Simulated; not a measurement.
# NbB2 (P6/mmm): further runs

The runs below take NbB2 through density of states, projected density of states, with PBE+D4, BPBE+D3(BJ)-ATM.

All numbers are computed with an electronic-structure code; they aren't measurements. Logs are shortened: lines on timing, memory, paths and dates and some standing lists are left out, and cuts for length are marked.

## Step 1: The structure

Symmetry: P6/mmm, No. 191, hexagonal system. Conventional cell: a = 3.086 Å, b = 3.086 Å, c = 3.306 Å, α = 90.00°, β = 90.00°, γ = 120.00°. Nb (site symmetry 6/mmm) is surrounded by 12 B at 2.43 Å. B (site symmetry -6m2) has 3 B at 1.78 Å as nearest neighbours.

## Step 2: Density of states, PBE+D4

Contents of input.yaml:

```yaml
crystal:
  lattice:
    - [3.086, 0.0, 0.0]
    - [-1.543, 2.6725543961, 0.0]
    - [0.0, 0.0, 3.306]
  atoms:
    - { symbol: Nb, position: [0.0, 0.0, 0.0] }
    - { symbol: B, position: [0.6666666667, 0.3333333333, 0.5] }
    - { symbol: B, position: [0.3333333333, 0.6666666667, 0.5] }
hamiltonian:
  xc: pbe
  pseudopotentials: { kind: paw }
  dispersion: d4
kpoints:
  mp_grid: { grid: [10, 10, 8] }
scf:
  occupations: { method: methfessel_paxton, width: 0.1 }
  n_extra_bands: 7
output:
  forces: true
  stress: true
  eigenvalues: true
  dos: { projected: false, de: 0.05, nscf_kmesh: { grid: [15, 15, 12] } }
  write_density: true
  write_potential: true
  elf: true
  volumetric_format: npy
```

Potentials or basis: built-in PAW.

Command:

```console
dft run input.yaml --threads 2 --pin off --max-ram 5120MiB --backend cpu --events-out ev --progress --plain --runs-dir out
```

Output:

```text
Warning: RAYON_NUM_THREADS=2 ignored (pool sized by the plan → 2); use --threads N
scf.n_extra_bands = 7 over 10 filled bands (N_el = 19.0): the run solves 17 bands
Engine: dft, aarch64-unknown-linux-gnu
Pseudopotentials: kind: paw
Pseudopotential: Nb, paw, valence charge 13, recommended cutoff 420 eV (normal), Nb.paw
Pseudopotential: B, paw, valence charge 3, recommended cutoff 420 eV (normal), B.paw
Functional definition: PBE
  parameter kappa = 0.804
  parameter beta = 0.06672455060314922
  exchange = pbe_x(kappa = kappa, mu = beta*pi^2/3)
  correlation = pbe_c(beta = beta)
Crystal: 3 atoms, lattice volume = 27.266 Å³
Basis set: ecut = 420 eV, 551 PW (Γ), exchange–correlation on 48×48×48 points (8 copies of the dense FFT grid, shifted against one another)
Bands: 17, of which v1, the nominal top of the filled ones, is band 10 counted from 1 (9 counted from 0)
Symmetry: 24 space group operations
Space group: P6/mmm (ITA 191), of the structure as read, at distance tolerance 3.0e-5 Å
k-points: 70 of 800
Non-local potential: Nb, projectors of the file, l = 0: 3, l = 1: 2, l = 2: 2, l = 3: 1
Non-local potential: B, projectors of the file, l = 0: 2, l = 1: 2, l = 2: 1
PAW form: soft (Blöchl's): semilocal exchange-correlation on the pseudo side does not see the compensation charge
PAW one-centre angular grid: Nb, 590 points (default); XC on 64 Gauss nodes
PAW one-centre angular grid: B, 110 points (default); XC on 64 Gauss nodes
Initial density: superposition of atomic densities (neutral atoms: chi_scale 0, normalization atom), corrected by the library's trained network
Initial wavefunctions: pseudopotential atomic-orbital guess
Functional: x = pbe(κ = 0.804, μ = 0.2195149727645171), c = pbe(β = 0.06672455060314922)
SCF iter   1: F=—  HF=-4867.450314 eV  |F-HF|=—  |Δ(HF+E_count)|=         —  Δρ=1.16e-3  dr2=1.11e-4  ethr=1.77e-3  ⟨swp⟩=5.0  Hψ=6150  notcnv=0  defer=6
preconditioner: auto → none  [metal: Δε(μ)=0.017 eV  Ē_g=11.787 eV  σ=0.100 eV  W_gap=0.14  n_scr=8 (ndim 8)  ℏωp=23.6 eV  f_vac=0.000  D(μ)=1.83/eV (n_scr^D=20)  sad-step TF]
SCF iter   2: F=—  HF=-4867.450046 eV  |F-HF|=—  |Δ(HF+E_count)|=   2.68e-4  S|Δr|=    0.00e0  Δρ=6.78e-4  dr2=5.71e-5  ethr=5.85e-7  ⟨swp⟩=2.2  Hψ=2108  notcnv=0  defer=8
SCF iter   3: F=—  HF=-4867.450083 eV  |F-HF|=—  |Δ(HF+E_count)|=   3.73e-5  S|Δr|=    0.00e0  Δρ=1.84e-4  dr2=6.67e-6  ethr=3.00e-7  ⟨swp⟩=2.0  Hψ=1538  notcnv=0  defer=8
SCF iter   4: F=—  HF=-4867.450080 eV  |F-HF|=—  |Δ(HF+E_count)|=   2.80e-6  S|Δr|=    0.00e0  Δρ=5.45e-5  dr2=3.52e-7  ethr=3.51e-8  ⟨swp⟩=2.1  Hψ=1593  notcnv=0  defer=8
SCF iter   5: F=-4867.450080 eV  HF=-4867.450080 eV  |F-HF|=5.51e-10  |Δ(HF+E_count)|=   6.25e-8  S|Δr|=    0.00e0  Δρ=5.42e-6  dr2=3.31e-9  ethr=5.26e-10  ⟨swp⟩=9.8  Hψ=7171  notcnv=0
SCF 1 converged in 5 iterations: F = -4867.450080 eV  dr2 = 3.31e-9
NSCF: frozen V_eff on 189 k-points
SCF converged after 5 iterations
Stability not checked: this state was not tested for a lower state beside it, because cold or Methfessel-Paxton smearing, or corrected tetrahedra, fill the levels in a way that the test cannot read (fill_not_monotonic; see scf.lower_state_search)
Free energy (F): -4867.450080 eV
Harris-Foulkes:  -4867.450080 eV  (|F-HF|=5.51e-10)
Internal energy: -4867.448221 eV  (E = F + TS)
E sigma→0 (E₀):  -4867.449615 eV
Entropy (-TS):   -0.001860 eV (-0.620 meV/atom)
Fermi energy:    18.706818 eV
--- Per-component energies (eV) ---
  E_band       = -14.162407
  E_kinetic    = 499.193100
  E_local      = -698.558032  (includes V_loc(G=0)·N_el)
  E_nonlocal   = 140.615356
  E_hartree    = 225.469966
  E_xc         = -243.205381
  E_vxc        = -293.859707  (∫ρ·V_xc dr)
  E_paw        = -3230.399029  (= ΣΔE_a)
  E_vpaw       = -112.491684  (= ΣTr[D̂ρ^β])
  E_aug_tail   = 0.000005  (compensation charges beyond the density's cutoff)
  E_ewald      = -1559.406015
  E_disp       = -1.158188  (pairwise vdW)
  E_smearing   = -0.001860  (= −TS)
  E_closure    = -0.000000  (closes the sum)
  Σ components = -4867.450080   (vs F -4867.450080, Δ=0.00e0)
--- Forces (eV/Å), atoms counted from 1 ---
  atom   1  Nb     0.00000000     0.00000000     0.00000000
  atom   2  B     -0.00000000     0.00000000     0.00000000
  atom   3  B      0.00000000    -0.00000000    -0.00000000
  max |Σ_I F_I| component: 3.70e-17 eV/Å
--- Stress (GPa, compression-positive) ---
       -0.292456      -0.000000      -0.000000
       -0.000000      -0.292456      -0.000000
       -0.000000      -0.000000      -3.020062
  P = ⅓ Tr σ = -1.2017 GPa (-12.017 kbar)
--- Band table (eV; the first three rows and the last of 70) ---
  k-point 0: bands = ["-36.9890", "-13.1889", "-12.7165", "-12.7165", "4.3820", "14.4057", "14.4057", "14.4217", "15.5704", "20.0324", "20.0324", "21.9116", "21.9116", "23.0921", "23.0921", "23.1763", "26.4558"]
  k-point 1: bands = ["-36.9855", "-13.2456", "-12.7121", "-12.7121", "4.6348", "13.5270", "14.5820", "14.5820", "16.3526", "19.1972", "19.1972", "21.3729", "21.3729", "23.1581", "24.3127", "24.3127", "26.4182"]
  k-point 2: bands = ["-36.9771", "-13.3799", "-12.7013", "-12.7013", "5.3226", "12.1213", "15.1046", "15.1046", "17.5605", "18.0358", "18.0358", "20.1025", "20.1025", "23.1138", "26.3328", "26.5613", "26.5613"]
  k-point 69: bands = ["-36.8619", "-13.3572", "-13.2689", "-13.1263", "8.0726", "9.0324", "12.5533", "14.2970", "14.4281", "20.9756", "23.0775", "23.1879", "23.7178", "24.5902", "24.8782", "27.4765", "27.6220"]
```

Wall time 2.2 s (2 threads of Arm Neoverse V2, shared host); peak memory 0.33 GiB.

Results:

| Quantity | Value |
| --- | --- |
| Free energy | -4867.4501 eV |
| Pressure | -1.2 GPa |
| Band gap on the k mesh | none (metal or under the smearing width) |
| Density of states at the Fermi level | 0.99 states/eV per cell |

States per cell in windows of 0.5 eV (zero at the Fermi level; states under -8 eV left out):
```
from (eV)  total
     -8.0   0.30
     -7.5   0.36
     -7.0   0.38
     -6.5   0.71
     -6.0   0.55
     -5.5   0.72
     -5.0   1.26
     -4.5   0.88
     -4.0   0.80
     -3.5   0.45
     -3.0   0.32
     -2.5   0.15
     -2.0   0.08
     -1.5   0.21
     -1.0   0.32
     -0.5   0.40
      0.0   0.59
      0.5   0.67
      1.0   0.70
      1.5   0.74
      2.0   0.85
      2.5   1.11
      3.0   0.67
      3.5   0.58
      4.0   0.38
      4.5   0.44
      5.0   0.74
      5.5   0.74
      6.0   0.63
      6.5   0.57
      7.0   0.60
      7.5   0.90
```

Caveat: pairwise dispersion overbinds metals, which lowers pressure and volume.

## Step 3: Projected density of states, BPBE+D3(BJ)-ATM, non-collinear spin, ferromagnetic start

Contents of input.yaml:

```yaml
crystal:
  lattice:
    - [3.086, 0.0, 0.0]
    - [-1.543, 2.6725543961, 0.0]
    - [0.0, 0.0, 3.306]
  atoms:
    - { symbol: Nb, position: [0.0, 0.0, 0.0], spin: 0.5, spin_axis: [0.0, 0.0, 0.5] }
    - { symbol: B, position: [0.6666666667, 0.3333333333, 0.5] }
    - { symbol: B, position: [0.3333333333, 0.6666666667, 0.5] }
hamiltonian:
  xc: { exchange: b88, correlation: pbe }
  pseudopotentials: { kind: nc, accuracy: stringent }
  dispersion: d3bjatm
magnetization:
  noncollinear: true
  spin_orbit: false
kpoints:
  mp_grid: { grid: [10, 10, 8] }
scf:
  occupations: { method: gaussian, width: 0.01 }
  n_extra_bands: 7
output:
  forces: true
  stress: true
  eigenvalues: true
  dos: { projected: true, de: 0.05, nscf_kmesh: { grid: [15, 15, 12] } }
```

Potentials or basis: PseudoDojo stringent (PBE files).

Command:

```console
dft run input.yaml --threads 2 --pin off --max-ram 5120MiB --backend cpu --events-out ev --progress --plain --runs-dir out
```

Output:

```text
Warning: The stringent table, which hamiltonian.pseudopotentials names, holds the potential of the library's standard table for Nb, B (one content_sha256, or a second file that the publisher made of the same generator input, which states another). The run takes no other species from the library, so that hamiltonian.pseudopotentials.accuracy: standard would change no potential of it. The deck needs no change, but a comparison with a run at hamiltonian.pseudopotentials.accuracy: standard does not test the potential of Nb, B. With hamiltonian.pseudopotentials.accuracy and source left out a run reads another potential of Nb, B, from this project's own files. To test it, run on another potential, such as that of hamiltonian.pseudopotentials: {kind: paw}
Warning: the engine holds no damping parameters fitted to this dispersion correction and functional, so the run takes those fitted to blyp (hamiltonian.dispersion, under Limitations)
Warning: RAYON_NUM_THREADS=2 ignored (pool sized by the plan → 2); use --threads N
scf.n_extra_bands = 7 over 19 filled bands (N_el = 19.0): the run solves 26 bands
Engine: dft, aarch64-unknown-linux-gnu
Pseudopotentials: kind: nc
Pseudopotential: Nb, nc, valence charge 13, recommended cutoff 1115.666836 eV (normal), Nb.nc.paw (PseudoDojo's, or run here from an input of PseudoDojo's; its table is named by hamiltonian.pseudopotentials.accuracy)
Pseudopotential: B, nc, valence charge 3, recommended cutoff 1034.032677 eV (normal), B.nc.paw (PseudoDojo's, or run here from an input of PseudoDojo's; its table is named by hamiltonian.pseudopotentials.accuracy)
Functional definition: unnamed
  exchange = b88_x
  correlation = pbe_c
this run first makes a single point of its starting geometry on two collinear spin channels, or without spin where it has no moments, for its own SCFs to start from. `scf.lower_state_search: off` leaves that single point out
Crystal: 3 atoms, lattice volume = 27.266 Å³
[... 64 lines left out ...]
  E_vxc        = -352.888226  (∫ρ·V_xc dr)
  E_ewald      = -1559.406015
  E_disp       = -2.939555  (pairwise vdW)
  E_smearing   = -0.000087  (= −TS)
  E_closure    = 0.000000  (closes the sum)
  Σ components = -1861.297651   (vs F -1861.297651, Δ=0.00e0)
--- Forces (eV/Å), atoms counted from 1 ---
  atom   1  Nb     0.00000000    -0.00000000     0.00000000
  atom   2  B      0.00000000     0.00000000     0.00000000
  atom   3  B      0.00000000    -0.00000000    -0.00000000
  max |Σ_I F_I| component: 1.85e-17 eV/Å
--- Stress (GPa, compression-positive) ---
      -10.056440      -0.000000      -0.000000
       -0.000000     -10.056440      -0.000000
       -0.000000      -0.000000      -9.937187
  P = ⅓ Tr σ = -10.0167 GPa (-100.167 kbar)
--- Band table (eV; the first three rows and the last of 70) ---
  k-point 0: bands = ["-36.9230", "-36.8899", "-13.1352", "-13.0945", "-12.6595", "-12.6595", "-12.6237", "-12.6237", "4.4868", "4.5084", "14.4823", "14.4823", "14.5099", "14.5115", "14.5115", "14.5702", "15.6660", "15.6865", "20.1015", "20.1015", "20.1298", "20.1298", "21.9672", "21.9672", "22.0031", "22.0031"]
  k-point 1: bands = ["-36.9195", "-36.8865", "-13.1917", "-13.1509", "-12.6551", "-12.6551", "-12.6192", "-12.6192", "4.7391", "4.7605", "13.6227", "13.6630", "14.6588", "14.6588", "14.6879", "14.6879", "16.4381", "16.4807", "19.2789", "19.2789", "19.3053", "19.3053", "21.4343", "21.4343", "21.4697", "21.4697"]
  k-point 2: bands = ["-36.9111", "-36.8781", "-13.3254", "-13.2844", "-12.6444", "-12.6444", "-12.6085", "-12.6085", "5.4255", "5.4461", "12.2222", "12.2535", "15.1818", "15.1818", "15.2104", "15.2104", "17.6345", "17.6909", "18.1240", "18.1240", "18.1493", "18.1493", "20.1722", "20.1722", "20.2073", "20.2073"]
  k-point 69: bands = ["-36.7961", "-36.7632", "-13.3028", "-13.2612", "-13.2109", "-13.1745", "-13.0686", "-13.0323", "8.1643", "8.1838", "9.1229", "9.1424", "12.6484", "12.6677", "14.3911", "14.4223", "14.5267", "14.5551", "21.0141", "21.0907", "23.1506", "23.1758", "23.2498", "23.2893", "23.7811", "23.8064"]
```

dos.tsv:

```text
# E-E_F[eV]	g_bin_mean(E)[states/eV]	N(E)
# format = dft-dos/2
# fermi_ev = 18.863461
# fermi_mp_grid = 15 15 12
# fermi_mp_shift = 0 0 0
# nscf_kmesh_grid = 15 15 12
# nscf_kmesh_shift = 0 0 0
# levels_connected = by_spin
# lowest_by_index_e_minus_fermi_ev = 0.354149
# tetrahedron_fermi_ev = 18.900954
# g_bin_mean(E): the states in a bin one row spacing wide, centred on E, divided by that spacing. States that the method places at a single energy (under output.dos.method: tetrahedron, those of a tetrahedron whose four corners have one energy) are counted whole in the row whose bin holds that energy (on the edge of two bins, in the lower row). The sum of g_bin_mean over a run of rows, times the row spacing, is the number of states from half a spacing under the first of them to half a spacing over the last (a plain sum, not the trapezoid rule).
-56.286474	0.000000e0	0.000000e0
-56.236474	0.000000e0	0.000000e0
-56.186474	0.000000e0	0.000000e0
-56.136474	0.000000e0	0.000000e0
-56.086474	0.000000e0	0.000000e0
-56.036474	0.000000e0	0.000000e0
[... 1276 lines left out ...]
7.813526	0.000000e0	2.600000e1
7.863526	0.000000e0	2.600000e1
```

Wall time 68 s (2 threads of Arm Neoverse V2, shared host); peak memory 0.74 GiB.

Results:

```yaml
Free_energy: -1861.2977 eV
Pressure: -10.0 GPa
Band_gap_on_the_k_mesh: none (metal or under the smearing width)
Net_moment: 0.08 μB per cell
Absolute_moment: 0.08 μB per cell
Density_of_states_at_the_Fermi_level: 0.99 states/eV per cell
```

States per cell in windows of 1 eV (zero at the Fermi level; states under -8 eV left out):
| from (eV) | total | Nb 4d | B 2p | B 2s | Nb 5s | Nb 4p | Nb 4s |
| --- | --- | --- | --- | --- | --- | --- | --- |
| -8.0 | 0.68 | 0.16 | 0.39 | 0.08 | 0.02 | 0.01 | 0.01 |
| -7.0 | 1.11 | 0.27 | 0.74 | 0.05 | 0.02 | 0.02 | 0.01 |
| -6.0 | 1.30 | 0.44 | 0.77 | 0.04 | 0.02 | 0.02 | 0.01 |
| -5.0 | 2.13 | 0.88 | 1.16 | 0.03 | 0.02 | 0.04 | 0.00 |
| -4.0 | 1.20 | 0.68 | 0.48 | 0.01 | 0.01 | 0.02 | 0.00 |
| -3.0 | 0.42 | 0.31 | 0.11 | 0.00 | 0.00 | 0.00 | 0.00 |
| -2.0 | 0.32 | 0.25 | 0.07 | 0.00 | 0.00 | 0.00 | 0.00 |
| -1.0 | 0.75 | 0.57 | 0.16 | 0.01 | 0.00 | 0.00 | 0.00 |
| 0.0 | 1.29 | 0.93 | 0.30 | 0.04 | 0.01 | 0.00 | 0.00 |
| 1.0 | 1.47 | 1.09 | 0.29 | 0.05 | 0.01 | 0.00 | 0.00 |
| 2.0 | 1.96 | 1.43 | 0.41 | 0.09 | 0.01 | 0.00 | 0.00 |
| 3.0 | 1.18 | 0.67 | 0.30 | 0.15 | 0.02 | 0.00 | 0.00 |
| 4.0 | 0.77 | 0.36 | 0.26 | 0.09 | 0.03 | 0.00 | 0.00 |
| 5.0 | 0.29 | 0.12 | 0.10 | 0.05 | 0.01 | 0.00 | 0.00 |
| 6.0 | 0.04 | 0.01 | 0.02 | 0.00 | 0.00 | 0.00 | 0.00 |
| 7.0 | 0.00 | 0.00 | 0.00 | 0.00 | 0.00 | 0.00 | 0.00 |

Moments on the atoms (μB; x, y, z):
```
Nb  0.00 0.00 0.04
B   0.00 0.00 0.02
B   0.00 0.00 0.02
```

Caveat: the potentials were made for another functional, which shifts forces and pressure; pairwise dispersion overbinds metals, which lowers pressure and volume; the dispersion damping was fitted for another functional or another form of the correction.

## Step 4: The reference run

An earlier run on the cell as given: functional PBE; potentials or basis built-in PAW; cutoff 420 eV (not typed: the program's choice for these potentials); k mesh 10 × 10 × 8; occupations fermi-dirac, width 0.05 eV; no spin polarisation.

* Pressure: 6.4 GPa
* Band gap on the k mesh: none (metal or under the smearing width)

## Step 5: Summary

| task | level | potentials or basis | spin | cutoff (eV) | smearing | gap on the mesh (eV) | pressure (GPa) |
| --- | --- | --- | --- | --- | --- | --- | --- |
| density of states | PBE+D4 | built-in PAW | off | 420 | methfessel-paxton 0.1 eV | none | -1.2 |
| projected density of states | BPBE+D3(BJ)-ATM | PseudoDojo stringent (PBE files) | non-collinear, ferromagnetic start | 1116 | gaussian 0.01 eV | none | -10.0 |
| single point | PBE | built-in PAW | off | 420 | fermi-dirac 0.05 eV | none | 6.4 |

Alike in all rows: cell as given; k mesh 10 × 10 × 8.

Caveats: pairwise dispersion overbinds metals, which lowers pressure and volume (some runs); the potentials were made for another functional, which shifts forces and pressure (some runs); the dispersion damping was fitted for another functional or another form of the correction (some runs).

Total energies depend on the potentials used, so only differences within one code and one set of settings carry meaning.
